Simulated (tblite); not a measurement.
# How the settings of tblite move a run on Na₂Te

Simulated with tblite 0.8.0. This is a test of settings. The cell began as a measured structure and was relaxed with r2SCAN in plane waves (unnamed code). All runs are without spin polarisation.

Space group Fm-3m (No. 225), cubic; a = 7.278 Å in the conventional setting, 32.13 Å³ an atom. Na is surrounded by 4 Te at 3.15 Å; Te is surrounded by 8 Na at 3.15 Å.

The base run uses GFN2-xTB on a cluster of 96 atoms.

```python
import json
from ase import Atoms
from ase.build import make_supercell
from ase.units import Bohr, GPa, Hartree
from tblite.interface import Calculator

atoms = Atoms(['Na', 'Na', 'Te'],
              cell=[[0.0, 3.639076, 3.639076], [3.639076, -0.0, 3.639076], [3.639076, 3.639076, 0.0]],
              scaled_positions=[[0.25, 0.25, 0.25], [0.75, 0.75, 0.75], [-0.0, -0.0, 0.0]],
              pbc=True)
cluster = make_supercell(atoms, [[-2, 2, 2], [2, -2, 2], [2, 2, -2]])
calc = Calculator('GFN2-xTB', cluster.numbers, cluster.positions / Bohr, lattice=cluster.cell[:] / Bohr, periodic=cluster.pbc)
calc.set('temperature', 0.02 / Hartree)
calc.set('max-iter', 150)
res = calc.singlepoint()
levels = res.get('orbital-energies') * Hartree
nv = round(res.get('orbital-occupations').sum() / 2)
cells = len(cluster) // len(atoms)
out = {'energy_per_cell': res.get('energy') * Hartree / cells, 'homo': levels[nv - 1], 'lumo': levels[nv],
       'stress': (-res.get('virial') * Hartree / cluster.get_volume() / GPa).tolist(), 'charges': res.get('charges')[:len(atoms)].tolist(), 'electrons': 2 * nv / cells}
json.dump(out, open('results.json', 'w'))
for key, value in out.items():
    print(key, value)
```

Command: `python run.py`. It took 6.7 s on 1 thread of Arm Neoverse V1, with other jobs on the host, peak memory 0.13 GiB.

It converged with no gap at the points read and a pressure of 5.00 GPa (positive in compression). xTB was fitted to molecules, so gaps, charges and pressures of solids can be far off.

Each further run moved one setting: temperature (electronic temperature in eV); accuracy (scale of the thresholds); charge (charge of the whole cluster); cluster (size of the cluster in conventional cells). Changes are from the base run, which isn't itself converged in every setting; energies of another Hamiltonian, functional, basis or charge aren't compared, and those at a high electronic temperature are mostly its entropy term.

```csv
setting,how it ended,gap change (eV),energy change (meV/atom),pressure change (GPa),time (s)
temperature = 0.3,converged,0.00,-23.7,0.04,6.7
accuracy = 0.01,converged,0.00,0.0,0.00,6.9
temperature = 0.001,converged,0.00,0.8,0.00,6.6
charge = -2.0 (poor on purpose),converged,–,–,–,6.6
cluster = 1x1x1 (poor on purpose),converged,0.00,353.8,1.17,1.3
```

accuracy = 0.01 changes nothing that matters here. temperature = 0.001 changes nothing that matters here.

No spin-orbit coupling is included; it can move band edges with weight on the heavy atoms by tenths of an eV.
